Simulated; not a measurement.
# Structures of Ti₃Hg: which is lowest?

Plane-wave DFT with scalar-relativistic PAW potentials, cutoff 500 eV, Γ-centred meshes chosen by cell and gap, Gaussian smearing with energies taken to zero width. Every cell was relaxed (cell and atoms) in a run of its own, within the symmetry of its start. Functional: r2SCAN.

Relaxed structures (starts from databases or built by putting these elements on another compound's sites):
A. Pm-3n, 8 atoms in the computed cell, a = 5.169 Å; sites (symmetry × multiplicity) Ti -4m.2 × 6, Hg m-3. × 2; start: database
B. Fm-3m, 4 atoms in the computed cell, a = 6.534 Å; sites (symmetry × multiplicity) Ti -43m × 8 + m-3m × 4, Hg m-3m × 4; start: built

Q: Rank them by energy. Could pressure change the order?

A:
| structure | group | E − E(lowest) (meV/atom) | V (Å³/atom) | gap on mesh (eV) |
| --- | --- | --- | --- | --- |
| A | Pm-3n | 0.0 | 17.26 | 0.00 |
| B | Fm-3m | 248 | 17.44 | 0.00 |

A is lowest, 248 meV/atom under B. The lowest is also the densest of these, so pressure wouldn't bring one of the others in at first order. Other structures may lie lower than all of these, and vibrations aren't counted.

Spin-orbit coupling is left out, which matters for the bands of heavy elements.

Run times: of two timed runs behind this (r2SCAN cell relaxation; inputs of 4 to 8 atoms), the shorter needed 34 s of wall time and the longer 3.9 min, on one thread of AMD EPYC 7B13 (Zen 3) or Arm Neoverse V1. The hosts were shared, so the times are rough. The program was a development build.
